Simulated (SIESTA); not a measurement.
Crystal: CuO.

```xyz
4
Lattice="2.3446 -1.7134 0.0000 2.3446 1.7134 0.0000 -0.8605 0.0000 5.0594" Properties=species:S:1:pos:R:3 pbc="T T T"
Cu    1.1723    0.8457    0.0000
Cu    0.7420   -0.8457    2.5297
O     2.0724   -0.2841    1.2836
O     1.6421    0.2841    3.8133
```

* Program: SIESTA 5.4.2
* Task: single point
* Functional: PBE
* Potentials or basis: PseudoDojo 0.4 standard (PBE files)
* Basis: DZP (energy shift 0.003 Ry; two zetas on semicore shells)
* Grid cutoff: 800 Ry
* Energy shift: 0.003 Ry
* k mesh: 10 × 10 × 5
* Occupations: fermi-dirac, width 0.05 eV
* Spin: no spin polarisation

On this cell: pressure 7.0 GPa; largest force 0.829 eV/Å; band gap on the k mesh none (metal or under the smearing width).

The same run follows on a disturbed copy (atoms moved at random, drawn with an rms of 0.05 Å):

```
CELL_PARAMETERS angstrom
2.34465 -1.71340 0.00000
2.34465 1.71340 0.00000
-0.86055 0.00000 5.05944
ATOMIC_POSITIONS crystal
Cu 0.01210 0.48360 0.99524
Cu 0.50514 0.00741 0.49728
O 0.56592 0.41173 0.26099
O 0.41055 0.57988 0.75814
```

Question: What does the disturbed cell give?

Answer: The energy (extrapolated to zero smearing) moves by +17.8 meV/atom; pressure 8.1 GPa; largest force 1.378 eV/Å; band gap on the k mesh none (metal or under the smearing width).

Forces on the atoms (eV/Å):
```
Cu  -0.791  0.498  0.729
Cu  -0.949 -0.332  0.872
O    0.996  0.108 -0.947
O    0.745 -0.274 -0.654
```

Stress tensor (GPa, compression positive):
```
 9.33  0.42 -3.74
 0.42  6.35 -0.71
-3.74 -0.71  8.58
```

Caveats: short orbitals over semicore shells can move pressures by several GPa; the basis of atomic orbitals isn't converged, which shifts pressures, moduli and gaps; the run has no spin polarisation; semilocal functionals often make such compounds metallic where correlation or magnetic order opens a gap, which also shifts bond lengths.

Run times: of two timed runs behind this (PBE single point; inputs of 4 atoms), the shorter took 79 s of wall time and the longer 96 s, on one thread of Intel Xeon Platinum 8259CL (Skylake/Cascade Lake). Launch command: `siesta CuO.fdf > CuO.out 2>&1`. The hosts were shared with other jobs.
